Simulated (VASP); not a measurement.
NbTe4:

```
CELL_PARAMETERS angstrom
6.49900 0.00000 0.00000
0.00000 6.49900 0.00000
0.00000 0.00000 6.83700
ATOMIC_POSITIONS crystal
Nb 0.00000 0.00000 0.25000
Nb 0.00000 0.00000 0.75000
Te 0.14250 0.33160 0.00000
Te 0.66840 0.14250 0.00000
Te 0.85750 0.66840 0.00000
Te 0.33160 0.85750 0.00000
Te 0.85750 0.33160 0.50000
Te 0.33160 0.14250 0.50000
Te 0.14250 0.66840 0.50000
Te 0.66840 0.85750 0.50000
```

```yaml
Program: VASP 6.6.1
Task: relaxation of cell and atoms
Functional: PBEsol
Potentials_or_basis: VASP PAW PBE potentials, release 64 (Nb_sv, Te)
Cutoff: 600 eV
k_mesh: 6 × 6 × 6
Occupations: methfessel-paxton, width 0.1 eV
Spin: no spin polarisation
```

At the start: pressure -1.0 GPa; volume 28.88 Å³/atom.

Where does the relaxation end?

Over 10 steps the energy falls by 9.6 meV/atom and the volume is 28.58 Å³/atom (-1.0 %); space group P4/mcc (No. 124, to 0.05 Å).

Step by step:
| step | energy change (eV) | largest force (eV/Å) | pressure (GPa) | volume (Å³) |
| --- | --- | --- | --- | --- |
| 1 | 0.0000 | 0.4730 | -1.04 | 288.77 |
| 2 | -0.0644 | 0.2152 | 1.17 | 281.01 |
| 3 | -0.0662 | 0.2330 | 0.84 | 282.07 |
| 4 | -0.0912 | 0.0459 | -0.05 | 285.23 |
| 5 | -0.0913 | 0.0493 | -0.02 | 285.09 |
| 6 | -0.0947 | 0.0197 | 0.04 | 285.27 |
| 7 | -0.0958 | 0.0181 | 0.11 | 285.49 |
| 8 | -0.0959 | 0.0121 | 0.10 | 285.46 |
| 9 | -0.0958 | 0.0161 | -0.13 | 286.31 |
| 10 | -0.0960 | 0.0051 | 0.00 | 285.82 |

Final structure:
```
Nb Te
1.0
     6.49263    0.00000    0.00000
     0.00000    6.49263    0.00000
     0.00000    0.00000    6.78026
Nb Te
2 8
Cartesian
  0.0000 0.0000 1.6951
  0.0000 0.0000 5.0852
  0.9425 2.1118 0.0000
  4.3808 0.9425 0.0000
  5.5501 4.3808 0.0000
  2.1118 5.5501 0.0000
  5.5501 2.1118 3.3901
  2.1118 0.9425 3.3901
  0.9425 4.3808 3.3901
  4.3808 5.5501 3.3901
```

Caveat: the PAW data sets were made with another functional, which shifts forces and pressure a little.

Cost: the PBEsol cell relaxation behind this (10 atoms in its input) took 17 min (wall time) on 4 MPI ranks of Intel Xeon Platinum 8488C (Sapphire Rapids). Command: `mpirun -np 4 vasp_std > vasp.out`. The host was shared, so the time is rough.
